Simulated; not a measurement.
## ZnO: a jump of H

Theory: DFT PBE, scalar-relativistic, plane waves, PAW. (420 eV cutoff, 3×3×3 k-mesh, Gaussian smearing of 0.02 eV, collinear spin)

Host crystal, relaxed:

```xyz
4
Lattice="3.2794 0.0000 0.0000 -1.6397 2.8400 0.0000 0.0000 0.0000 5.2932" Properties=species:S:1:pos:R:3 pbc="T T T"
Zn    1.6397    0.9467    2.6498
Zn    0.0000    1.8934    0.0032
O     1.6397    0.9467    4.6565
O     0.0000    1.8934    2.0099
```

In a supercell of 12 host sites, interstitial H hops to an equivalent place, moving 2.65 Å between the relaxed ends. Climbing-image nudged elastic band at fixed cell with images 0 (start) to 6 (end), the path measured over all atoms, converged to 0.05 eV/Å; the order of the saddle wasn't checked, and the small cell leaves errors of about a tenth of an eV. Zero-point motion and tunnelling, which matter for H, are left out.

Supercell rows in host cell vectors: 0 0 1; -2 -1 0; 1 -1 0. H was set at (0.000, 0.000, 0.208) of the host cell.

At the relaxed start H has 3 Zn at 1.91 Å, 3 O at 2.33 Å, 3 O at 2.40 Å.

Question: How high is the barrier, and where does the atom pass?

Answer: 0.29 eV at image 3, where H has 3 Zn at 2.02 Å, 3 O at 2.02 Å, 3 Zn at 2.60 Å.

Cost: 1 run of about 19 core-minutes, on Arm Neoverse V1 (shared hosts).